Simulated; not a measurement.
Computed properties of PtSe2 (CdI2 type)

From the experimental literature:
- lattice constant a: 3.7278 Å (a of the 1T cell; literature experimental value used as calculation input; measurement temperature not stated; quoted in “Metal-to-insulator transition in Pt-doped TiSe2 driven by emergent network of narrow transport channels”, 2019, arxiv:1912.08246)
- lattice constant c: 5.0813 Å (c of the 1T cell; literature experimental value used as calculation input; measurement temperature not stated; quoted in “Metal-to-insulator transition in Pt-doped TiSe2 driven by emergent network of narrow transport channels”, 2019, arxiv:1912.08246)

The calculated numbers come from an electronic-structure code. No magnetic order and no zero-point or thermal motion.

PtSe2, CdI2 type, relaxed with r2SCAN+rVV10. Space group P-3m1 (No. 164), trigonal; a = 3.729 Å, c = 5.277 Å in the conventional setting, 21.18 Å³ an atom. Around Pt lie 6 Se at 2.51 Å; around Se lie 3 Pt at 2.51 Å.

On this one geometry the levels give:
```
  level   k mesh             gap (eV)      kind              edges  least direct gap (eV)        rough cost
    PBE  12×12×6  none (overlap 0.16)         –                  –                      –   13 core-seconds
PBE+SOC  12×12×6  none (overlap 0.21)         –                  –                      –  100 core-seconds
 r2SCAN  12×12×6  none (overlap 0.04)         –                  –                      –   29 core-seconds
  HSE06    6×6×4                 0.10  indirect  Γ → (0, 1/4, 1/3)                   1.00    4 core-minutes
```
All runs use a smearing of 0.02 eV.
Wave cutoffs: 420 eV, 500 eV (r2SCAN).
Points off the special ones are mesh points or PBE's searched band edges, reused at the other levels.
Costs come from shared machines and give only the order; PBE's includes the band path. The runs had 2 threads of Arm Neoverse V1, on a shared host.

With HSE06 the valence top lies at Γ and the conduction bottom at k = (0, 1/4, 1/3), 0.10 eV higher; the smallest vertical gap, at k = (0, 1/4, 1/3), is 1.00 eV. With PBE+SOC the bands overlap by 0.21 eV (counted from 1, band 50 peaks at Γ and band 51 bottoms out at K): no gap.

The levels disagree on the kind of gap: indirect with HSE06; no gap with PBE, PBE+SOC, r2SCAN.

Set against measured values:
- Lattice constant a, measured 3.7278 Å: PBE-D3(BJ) 3.772 (+1.2 %), r2SCAN+rVV10 3.729 (0.0 %).
- Lattice constant c, measured 5.0813 Å: PBE-D3(BJ) 4.827 (-5.0 %), r2SCAN+rVV10 5.277 (+3.9 %).
The calculated lattice is static; the measured one holds thermal expansion and zero-point motion. Reports marked as nanostructured, strained, doped, implanted or mixed samples were set aside.

Only the levels marked +SOC include spin-orbit coupling.

Overlapping bands make a metal at that level, for which these meshes are coarse; small forces, stresses and energy differences are uncertain. A small overlap in a semilocal functional can be an artefact that a hybrid or GW lifts.

Coordinates of k points refer to the reciprocal vectors of the primitive cell of the runs.

The meshes of the hybrids are coarse, so their gaps aren't converged to the digits shown.
